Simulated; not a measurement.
**A small test of functionals: band gaps of ZnO, BiTeBr, LaZn3P3, Cu2O, BaZrS3, CdSiP2, MgSiP2, Cs2AgBiBr6, SnSe2**

Measured band gaps (eV) to be reproduced:
- ZnO (P6_3mc): about 3.38 eV (experimental band gap quoted from earlier work; literature gap quoted in the computational methods as the target for the +U parameters; temperature not stated; quoted in “Effect of Strain and Surface Proximity on the Acceptor Grouping in ZnO”, 2023, pmc:10652265)
- BiTeBr (P3m1): 0.6 eV (minimum gap from optical studies; optical spectroscopy; literature value from cited optical studies; n-type material, sample and temperature not given; quoted in “Strongly spin-orbit coupled two-dimensional electron gas emerging near the surface of polar semiconductors”, 2012, arxiv:1212.1552)
- LaZn3P3 (P6_3/mmc): 0.4 eV (indirect optical gap from Kubelka-Munk plot (m=2); UV-Vis diffuse reflectance; powder; Tangent-line Kubelka-Munk gap assuming an indirect transition (m=2); polycrystalline sample with impurity-state absorption below the gap; “Photoinduced Kondo effect in CeZn3P3”, 2015, arxiv:1509.04909)
- Cu2O (Pn-3m): 2.17 eV (direct band gap, experimental column; quoted in “Importance of surface oxygen vacancies for ultrafast hot carrier relaxation and transport in Cu2O”, 2021, arxiv:2103.03167)
- BaZrS3 (Pnma): 1.83 eV (direct optical gap from Kubelka-Munk absorbance plot; diffuse reflectance and transmittance; powder; estimated from a direct-gap Tauc plot of Kubelka-Munk absorbance on powder; “Band-Gap Control via Structural and Chemical Tuning of Transition Metal Perovskite Chalcogenides”, 2018, arxiv:1804.09362)
- CdSiP2 (I-42d): 2.15 eV (experimental band gap quoted from earlier work; Literature value; the paper's Table 1 lists 2.2 eV as the experimental gap instead; quoted in “Uncovering a Vital Band Gap Mechanism of Pnictides”, 2022, pmc:9109059)
- MgSiP2 (I-42d): 2.34 eV (optical gap from short-wave transmission cut-off at 0.53 um; UV-vis-NIR transmittance; Gap taken from the short-wave transmission cut-off of a 0.5 mm thick wafer, not from an absorption fit; may underestimate the gap; “Uncovering a Vital Band Gap Mechanism of Pnictides”, 2022, pmc:9109059)
- Cs2AgBiBr6 (Fm-3m): 2.1 eV (indirect gap from Tauc plot of optical absorption, Ag:Bi = 1.20:1 in precursor; UV-visible absorption, Tauc plot; Tauc extrapolation of indirect absorption edge; crystal grown with Ag excess; measurement temperature not stated, presumably room temperature; “Highly ordered lead-free double perovskite halides by design”, 2020, arxiv:2006.15818)
- SnSe2 (CdI2 type): about 1 eV (indirect gap from optical absorption (approximate); optical absorption; rounded literature value quoted in the introduction; quoted in “Lateral heterostructures formed by thermally converting n-type SnSe2 to p-type SnSe”, 2018, arxiv:1804.01202)

9 solids were computed with a PAW code, on cells relaxed with r2SCAN or r2SCAN+rVV10, without spin polarisation, hybrids on coarser meshes. Calculated gaps are the least gap on the relaxed cell, static and at 0 K; measured ones hold zero-point and thermal shifts (optical ones also the exciton binding). No level includes spin-orbit coupling. One measured value is taken for each solid; reports scatter. For each solid the report nearest the middle of those found is taken. Spin-orbit coupling matters for BiTeBr, Cs2AgBiBr6. Reports on nanostructured, strained or doped samples and emission or transport gaps aren't used.

```tsv
solid	r2SCAN	HSE06	PBE0	measured
ZnO (P6_3mc)	1.24	2.53	3.22	3.38
BiTeBr (P3m1)	1.45	1.70	2.28	0.6
LaZn3P3 (P6_3/mmc)	0.37	0.63	1.27	0.4
Cu2O (Pn-3m)	0.79	2.03	2.79	2.17
BaZrS3 (Pnma)	1.36	1.80	2.47	1.83
CdSiP2 (I-42d)	1.61	2.01	2.67	2.15
MgSiP2 (I-42d)	1.62	2.00	2.67	2.34
Cs2AgBiBr6 (Fm-3m)	1.67	2.15	2.82	2.1
SnSe2 (CdI2 type)	0.92	1.30	1.95	1
```

Mean signed and mean absolute error: r2SCAN -0.55 and 0.74 eV; HSE06 +0.02 and 0.35 eV; PBE0 +0.68 and 0.72 eV. Of the levels run on all these solids HSE06 comes closest and r2SCAN is farthest; the set is small. The largest miss of HSE06 is BiTeBr (P3m1) (+1.10 eV).

Spin-orbit coupling is left out; in compounds of Pb, Bi, Tl or Hg it can lower a gap by up to about 1 eV, split its edges or invert the bands.

The meshes of the hybrids are coarse, so their gaps aren't converged to the digits shown.

Cost: 60 timed runs behind this (inputs of 3 to 20 atoms) took 3.4 s to 4.9 min of wall time each (median 45 s), on 2 to 4 threads of AMD EPYC 7R13 (Zen 3) or Arm Neoverse V1 (where recorded), plus one NVIDIA H100 GPU for 22 of the runs. Among them: PBE band structure (9 runs, 3 to 20 atoms), 3.4 to 46 s each on 2 to 4 threads, plus one NVIDIA H100 GPU for 2 of the runs; r2SCAN single point (9 runs, 3 to 20 atoms), 4.2 to 29 s each on 2 to 4 threads, plus one NVIDIA H100 GPU for 2 of the runs; PBE relaxation (7 runs, 4 to 20 atoms), 11 to 45 s each on 2 threads, plus one NVIDIA H100 GPU for 2 of the runs; r2SCAN relaxation (7 runs, 4 to 20 atoms), 16 to 71 s each on 2 threads, plus one NVIDIA H100 GPU for 2 of the runs; PBE0 single point (9 runs, 3 to 20 atoms), 30 s to 4.9 min each on 2 to 4 threads, plus one NVIDIA H100 GPU for 7 of the runs; HSE06 single point (9 runs, 3 to 20 atoms), 50 s to 4.8 min each on 2 to 4 threads, plus one NVIDIA H100 GPU for 7 of the runs. This isn't a like-for-like benchmark. Some hosts were shared, so the times are rough. The program was a development build.
